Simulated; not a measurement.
# Energy ranking of RhS2 structures

The calculation used an electronic-structure code, DFT PBE, scalar-relativistic, plane waves, PAW. Settings: cutoff 420 eV, Γ-centred meshes no coarser than 0.19 Å⁻¹ for metals and 0.3 Å⁻¹ for insulators (2π included), Gaussian smearing.

These are static lattice energies at zero pressure. The comparison covers the computed candidates alone. The k mesh leaves about 4 meV/atom of noise in metals. No run is spin-polarised.

```tsv
#	started from	space group	atoms	V (Å³/atom)	ΔE (meV/atom)	gap on mesh (eV)
1	database cell	Pa-3 (No. 205)	12	15.9	0	0.00
2	fluorite type	Fm-3m (No. 225)	3	16.5	292	0.00
```

The lowest structure: Space group Pa-3 (No. 205), cubic, a = 5.753 Å. Rh is coordinated by 6 S at 2.41 Å; S is coordinated by 1 S at 2.21 Å and 3 Rh at 2.41 Å. Its energy against the elements is -0.39 eV/atom. Formation energies are uncorrected and refer to the lowest elemental structures computed at the same level.

```
Rh S
1.0
     5.75256    0.00000    0.00000
     0.00000    5.75256    0.00000
     0.00000    0.00000    5.75256
Rh S
4 8
Direct
  0.00000 0.00000 0.00000
  0.50000 0.00000 0.50000
  0.50000 0.50000 0.00000
  0.00000 0.50000 0.50000
  0.38921 0.38921 0.38921
  0.11079 0.61079 0.88921
  0.88921 0.11079 0.61079
  0.61079 0.88921 0.11079
  0.61079 0.61079 0.61079
  0.88921 0.38921 0.11079
  0.11079 0.88921 0.38921
  0.38921 0.11079 0.88921
```

The second: Space group Fm-3m (No. 225), cubic, a = 5.825 Å. Rh is coordinated by 8 S at 2.52 Å; S has 4 Rh at 2.52 Å and 6 S at 2.91 Å.

Time and hardware: 6 of the runs behind this took 2.7 s to 2.9 min of wall time each (median 21 s), on 1 to 10 threads of various Arm Neoverse and Intel Xeon processors (where recorded). Launch command of the longest: `dft run input.yaml --threads 1 --pin off --max-ram 2560MiB --backend cpu --events-out ev --progress --plain --runs-dir out`. Some hosts were shared with other jobs. The program was a development build.
